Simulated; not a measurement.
## LaGaO₃

The computed numbers are results of PBE, scalar-relativistic (no spin polarisation) in a plane-wave PAW code at 420 eV, Γ-centred 6×6×6 mesh, 0.05 eV Gaussian smearing. The datasets are the program's generated set soft_2.

```
La Ga O
1.0
     2.79746    1.61511    4.48702
    -2.79746    1.61511    4.48702
     0.00000   -3.23023    4.48702
La Ga O
2 2 6
Direct
  0.25000 0.25000 0.25000
  0.75000 0.75000 0.75000
  0.00000 0.00000 0.00000
  0.50000 0.50000 0.50000
  0.81884 0.68116 0.25000
  0.25000 0.81884 0.68116
  0.68116 0.25000 0.81884
  0.18116 0.31884 0.75000
  0.75000 0.18116 0.31884
  0.31884 0.75000 0.18116
```

The chain of runs began from a cell as deposited in COD, expanded in volume.

The cell has space group R-3c (read at 0.01 Å). In it the stress is 0.00, 0.00, 0.00, 0.00, 0.00, 0.00 GPa and the largest force component 0.000 eV/Å. Each change below starts from this cell, without further relaxation. Stress is in GPa, positive in compression, in the order xx, yy, zz, yz, xz, xy; energies are counted from the cell above.

Q: One atom was moved along a Cartesian axis, and these forces appeared. Which atom, and about how far?
```tsv
atom	Fx (eV/Å)	Fy	Fz
La1	-0.039	0.107	0.171
La2	0.199	0.144	-0.014
Ga3	0.042	-0.081	-0.014
Ga4	0.494	-0.354	0.393
O5	0.206	0.285	0.477
O6	-0.104	-0.066	0.076
O7	0.004	0.006	-0.062
O8	0.236	-0.321	-0.057
O9	0.765	0.057	-0.076
O10	-1.803	0.223	-0.895
```

A: Atom 10 (O) is moved by 0.20 Å along x; the energy changes by 182.3 meV per cell.

Q: What happens when atom 2 (La) is moved by 0.05 Å along x?

A: The energy changes by 11.8 meV per cell, and the force on it along the shift is -0.480 eV/Å (−F/u = 9.59 eV/Å²). Stress: 0.48, -0.32, 0.03, 0.03, 0.00, 0.00.
```tsv
atom	Fx (eV/Å)	Fy	Fz
La1	0.112	0.000	0.000
La2	-0.480	0.000	0.000
Ga3	0.086	-0.051	-0.006
Ga4	0.086	0.051	0.006
O5	0.042	0.000	0.000
O6	-0.009	-0.028	-0.039
O7	-0.009	0.028	0.039
O8	0.095	0.000	0.000
O9	0.038	-0.006	0.005
O10	0.038	0.006	-0.005
```
In a harmonic crystal the energy would rise by −½F·u = ½ × 9.59 × 0.05² eV = 12.0 meV, which matches.

Q: A single strain component, atoms carried along, gave the stress -8.46, -3.66, -2.47, -0.34, 0.00, 0.00. Which component, and about how large?

A: An engineering strain of 3 % in xx; the energy changes by 99.5 meV per cell.

Q: What stress follows from an engineering strain of 3 % in zz, atoms carried along?

A: -2.49, -2.49, -7.72, 0.00, 0.00, 0.00 GPa; the energy changes by 90.5 meV per cell. The gap on the mesh goes from 3.36 eV to 3.07 eV.
```tsv
atom	Fx (eV/Å)	Fy	Fz
La1	0.000	0.000	0.000
La2	0.000	0.000	0.000
Ga3	0.000	0.000	0.000
Ga4	0.000	0.000	0.000
O5	0.013	0.000	0.000
O6	-0.006	0.011	0.000
O7	-0.006	-0.011	0.000
O8	-0.013	0.000	0.000
O9	0.006	-0.011	0.000
O10	0.006	0.011	0.000
```
The change of the stress over the strain gives a clamped-atom stiffness of about 258 GPa for this component, a secant value that lies under the elastic constant in tension and over it in compression, by several per cent for each per cent of strain.
In a harmonic crystal the energy would rise by V(½Cε² − σ₀ε), with σ₀ the stress of the unstrained cell, = 87.9 meV, which matches.

Q: All atoms and the cell are disturbed at random:
```xyz
10
Lattice="2.8343 1.6397 4.5668 -2.8009 1.6126 4.5558 -0.0068 -3.2083 4.5455" Properties=species:S:1:pos:R:3 pbc="T T T"
La    0.1571    0.1827    3.2460
La    0.1501    0.0684   10.2919
Ga   -0.0704    0.0433    0.1204
Ga    0.1394   -0.1092    6.6844
O     0.2013    1.4653    7.9283
O    -1.5475   -0.4868    7.9307
O     1.2273   -0.9123    8.0113
O    -0.4782   -1.5505    5.8034
O     1.7775    0.4621    5.9106
O    -1.4366    1.0348    5.5793
```
Give the energy change, the stress and the forces.

A: 2294.5 meV per cell; stress 6.52, 3.42, 0.97, -1.67, 1.45, -0.54 GPa. The gap on the mesh goes from 3.36 eV to 2.32 eV.
| atom | Fx (eV/Å) | Fy | Fz |
| --- | --- | --- | --- |
| La1 | -0.414 | -2.064 | 0.856 |
| La2 | -1.523 | 0.062 | -0.430 |
| Ga3 | 0.500 | 0.053 | -3.221 |
| Ga4 | -1.373 | 3.653 | 2.573 |
| O5 | 0.029 | 1.591 | -0.284 |
| O6 | -1.193 | -0.315 | 0.499 |
| O7 | 1.015 | -2.089 | 1.418 |
| O8 | 1.486 | -1.986 | -1.331 |
| O9 | -1.025 | 0.991 | -1.244 |
| O10 | 2.498 | 0.103 | 1.165 |

Kohn–Sham gaps of semilocal functionals lie under measured ones, often by a third or more. No spin–orbit coupling, a notable omission for heavy elements.

Strain along zz tests the Ga–O framework almost purely through bond lengths and angles. Symmetry leaves only the octahedral rotation free to respond, and the residual oxygen forces of at most 0.013 eV/Å show that it couples weakly to this strain. Relaxing the atoms would therefore probably soften the clamped value of 258 GPa very little.

The random distortion is different: the cell has grown in volume, yet all three normal stresses are compressive. Short-range repulsion rises faster on shortened cation–oxygen contacts than attraction grows on lengthened ones, so displacement disorder pushes the lattice outwards, the same anharmonicity that underlies thermal expansion.

The gap narrows in both cases. Stretching probably lowers the cation–oxygen antibonding states at the conduction edge, while disorder also spreads the oxygen 2p and cation levels through uneven local environments.

Vanishing forces and stress establish a stationary rhombohedral structure, not the ground state; LaGaO₃ is orthorhombic at room temperature, and that phase isn't compared here.

Timing: 6 timed runs behind this (PBE single point; inputs of 10 atoms) needed 4.5 to 30 s of wall time each (median 18 s), on 4 threads of Arm Neoverse V1. Launch command: `dft run input.yaml --threads 4 --pin off --max-ram 8192MiB --backend cpu --events-out ev --progress --plain --runs-dir out`. The hosts were shared, so the times are rough. The program was a development build.
